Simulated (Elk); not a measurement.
## TiC: equation of state with PBEsol

TiC:

```
Ti C
1.0
     0.00000    2.16572    2.16572
     2.16572    0.00000    2.16572
     2.16572    2.16572    0.00000
Ti C
1 1
Direct
  0.00000 0.00000 0.00000
  0.50000 0.50000 0.50000
```

The cell is a database's computed one.

* Program: Elk 11.2.3 (patched build)
* Task: equation of state
* Functional: PBEsol
* Potentials or basis: APW+lo converged
* rgkmax: 10
* k mesh: 11 × 11 × 11
* Occupations: fermi-dirac, width 0.05 eV
* Spin: no spin polarisation

```yaml
Equilibrium_volume: 9.89 Å³/atom
Bulk_modulus: 268 GPa
Pressure_derivative_of_the_bulk_modulus: 4.0
```

Energy against volume, from the lowest point:
```
volume (Å³/atom)  energy (meV/atom)
           9.548              10.35
           9.752               1.42
           9.955               0.00
          10.158               5.35
          10.361              16.81
          10.564              33.78
          10.767              55.71
```

All runs of the series together: 9.8 min on 2 threads of Intel(R) Xeon(R) Platinum 8259CL CPU @ 2.50GHz (Skylake/Cascade Lake), with other jobs on the host.
